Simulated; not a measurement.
# TiSi: what symmetry allows forces and stress to be

```
Ti Si
1.0
     3.79895    0.00000    0.00000
     0.00000    1.80670    2.13948
     0.00000   -1.80670    2.13948
Ti Si
1 1
Cartesian
  0.0900 0.0000 0.1919
  1.8995 0.0000 2.3819
```

The calculation used an electronic-structure code, DFT PBEsol, scalar-relativistic, plane waves, PAW.

Cutoff 420 eV; k points 12×16×16 on the computed 2-atom cell (Γ-centred); Gaussian smearing, width 0.10 eV; no spin polarisation.

This distorted cell has space group Cm, with 2 operations.

Task: Without a calculation: in which directions can each atom feel a force?

Result: A force must be left unchanged by every operation that keeps its atom in place, so it lies in the space that those operations leave fixed. Atoms that the group maps onto each other feel forces of one size.
```
atom site symmetry operations at the site equivalent to atom allowed force (Cartesian)
 Ti1              m                       2                   1  in the plane normal to (0.00, 1.00, 0.00)
 Si2              m                       2                   2  in the plane normal to (0.00, 1.00, 0.00)
```

That leaves 4 independent force components of 6, tied by 2 conditions that the forces sum to zero, so 2 remain. A relaxation in this cell that keeps the symmetry moves the atoms in these directions alone.

Task: And the stress tensor?

Result: It must be invariant under the point group, which leaves 4 independent components: yz, xy vanish.

Task: Do the computed values obey this?

Result: Yes. Forces (eV/Å):
```
Ti1 -0.700  0.000  0.039
Si2  0.700  0.000 -0.039
```

Stress (GPa, compression positive, xx yy zz yz xz xy): -3.12 -3.38 -5.18 0.00 -0.35 0.00. The program imposes the same operations on density, forces and stress, so this confirms the analysis and is no independent test of the calculation.

Time and hardware: the PBEsol single point behind this (2 atoms in its input) took 29 s of wall time on one thread (processor not recorded). The command was `dft run input.yaml --threads 1 --pin off --max-ram 1331MiB --backend cpu --events-out ev --progress --plain --runs-dir out`. The program was a development build.
